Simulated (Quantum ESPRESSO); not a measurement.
Runs of Quantum ESPRESSO 7.5 on MnNi3. It takes space group Pm-3m (No. 221, cubic). Conventional cell: a = 3.593 Å, b = 3.593 Å, c = 3.593 Å, α = 90.00°, β = 90.00°, γ = 90.00°. Ni (site symmetry 4/mmm) has 8 Ni at 2.54 Å and 4 Mn at 2.54 Å as nearest neighbours. Around Mn (site symmetry m-3m) lie 12 Ni at 2.54 Å. 

```csv
level,ASE optimiser,dispersion computed by,rVV10 parameter b,gap on the mesh (eV),pressure (GPa),moment (μB),relaxed volume (Å³/atom)
PBEsol+D3,LBFGS,-,-,none,0.0,4.44,10.46
PBEsol+D4,BFGS,dftd4 4.3.1 through ASE,-,none,0.0,(b),(c)
PBEsol+rVV10,BFGS,-,6.3,none,-0.1,4.43,10.42
PBEsol+D3(BJ),LBFGS,-,-,none,-0.1,4.44,(a)
PBEsol,BFGS,-,-,none,-0.2,4.48,10.69
```

Alike in all rows: task relaxation of cell and atoms; potentials or basis GBRV 1.5 PBEsol; spin collinear, ferromagnetic start; cell relaxed; k mesh 3 × 3 × 3; cutoff (eV) 612; smearing fermi-dirac 0.05 eV; the mesh is coarse, so values aren't converged.

Task: Estimate the missing entries.

Result: (a) 10.45; (b) 4.45; (c) 10.51.

Caveats: all runs use coarse meshes; pairwise dispersion overbinds metals, which lowers pressure and volume (some runs); rVV10's parameter b was fitted to another functional (some runs).

A gap of «none» marks a metal or a gap under the smearing width.

Run times: 5 timed runs behind this (inputs of 4 atoms) took 86 s to 2 min of wall time each (median 1.7 min), on 2 MPI ranks of Arm Neoverse V1. Among them: PBEsol cell relaxation, 86 s; PBEsol+D3(BJ) cell relaxation, 1.7 min; PBEsol+D3 cell relaxation, 1.7 min; PBEsol+D4 cell relaxation, 1.7 min. Each time covers all that its run computed. The hosts were shared with other jobs, which can slow a run.
